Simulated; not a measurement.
Take a crystal in which Sn has been replaced by Ge on all its sites, with the cell rescaled by a rough guess (in some cases also distorted within its space group) and nothing relaxed:

```cif
data_structure
_symmetry_space_group_name_H-M 'P 1'
_symmetry_Int_Tables_number 1
_cell_length_a 5.9086
_cell_length_b 5.9086
_cell_length_c 6.8126
_cell_angle_alpha 90.000
_cell_angle_beta 90.000
_cell_angle_gamma 120.000
_cell_volume 205.98
loop_
_atom_site_label
_atom_site_type_symbol
_atom_site_fract_x
_atom_site_fract_y
_atom_site_fract_z
_atom_site_occupancy
Ba1 Ba 0.00000 0.00000 0.00000 1
Ca1 Ca 0.00000 0.00000 0.50000 1
Ge1 Ge 0.33333 0.66667 0.71436 1
Ge2 Ge 0.66667 0.33333 0.71436 1
Ge3 Ge 0.33333 0.66667 0.28564 1
Ge4 Ge 0.66667 0.33333 0.28564 1
O1 O 0.30535 0.30535 0.70842 1
O2 O 0.69465 0.00000 0.70842 1
O3 O 0.00000 0.69465 0.70842 1
O4 O 0.69465 0.69465 0.29158 1
O5 O 0.00000 0.30535 0.29158 1
O6 O 0.30535 0.00000 0.29158 1
O7 O 0.33333 0.66667 0.00000 1
O8 O 0.66667 0.33333 0.00000 1
```

The calculation used DFT PBE, scalar-relativistic, plane waves, PAW.

Plane waves to 420 eV, a k mesh through Γ of 6×6×6 on the computed 14-atom cell and Gaussian smearing (0.10 eV); no spin polarisation.

Question: What pressure does the cell carry?

Answer: The pressure is -7.7 GPa (positive in compression), so the cell would contract.

Question: Is it a metal on this mesh?

Answer: Yes, a band crosses the Fermi level.

Question: What is its energy against the elements in their standard states?

Answer: -1.614 eV/atom at this unrelaxed geometry, with the elements in the same functional.

Spin-orbit coupling is left out, which matters for the bands of heavy elements.

Cost: 1 run of about 1.1 core-minutes, on Arm Neoverse N1 (shared hosts).